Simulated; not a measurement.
**InSb under strains and displacements**

Method: DFT PBE, scalar-relativistic, plane waves, PAW.

Plane waves to 420 eV, a k mesh through Γ of 12×12×6 on the computed 2-atom cell and Gaussian smearing (0.10 eV); no spin polarisation.

Reference cell:

```
CELL_PARAMETERS angstrom
3.07666 0.00000 0.00000
0.00000 3.07666 0.00000
0.00000 0.00000 6.21547
ATOMIC_POSITIONS crystal
In 0.00000 0.00000 0.00000
Sb 0.00000 0.00000 0.50000
```

Each variant moves atoms of this cell by the vectors given, if any (Å), and then applies a symmetric strain (tensor components, Cartesian axes). The reference cell isn't relaxed at this level. Energies are per atom at zero smearing, counted from the lowest variant. Pressure is positive in compression.

1. strain (xx yy zz yz xz xy, %) -1.05 0.51 -2.25 -2.00 0.84 0.53
2. strain (xx yy zz yz xz xy, %) 0.04 0.29 1.67 0.86 -0.74 0.33; moves: In1 (-0.028, 0.001, 0.096); Sb2 (0.028, -0.001, -0.096)
3. strain (xx yy zz yz xz xy, %) -1.49 -2.18 -1.86 -0.15 -0.50 -0.48; moves: In1 (-0.037, 0.004, -0.093); Sb2 (0.037, -0.004, 0.093)
4. strain (xx yy zz yz xz xy, %) -4.54 2.61 -8.23 0.00 0.00 0.00; moves: In1 (0.000, 0.000, 0.060); Sb2 (0.000, 0.000, -0.060)

Question: Order the variants by energy, lowest first.

Answer: 1 (0.0 meV/atom), 2 (12.2 meV/atom), 3 (38.8 meV/atom), 4 (151.4 meV/atom).

Question: Order them by pressure, highest first.

Answer: 4 (8.04 GPa), 3 (4.04 GPa), 1 (1.73 GPa), 2 (0.21 GPa).

This form isn't the usual stable structure of the compound.

Time and hardware: 4 timed runs behind this (PBE single point; inputs of 2 atoms) took 28 to 67 s of wall time each, on one thread (processor not recorded). Launch command: `dft run input.yaml --threads 1 --pin off --max-ram 1331MiB --backend cpu --events-out ev --progress --plain --runs-dir out`. The program was a development build.
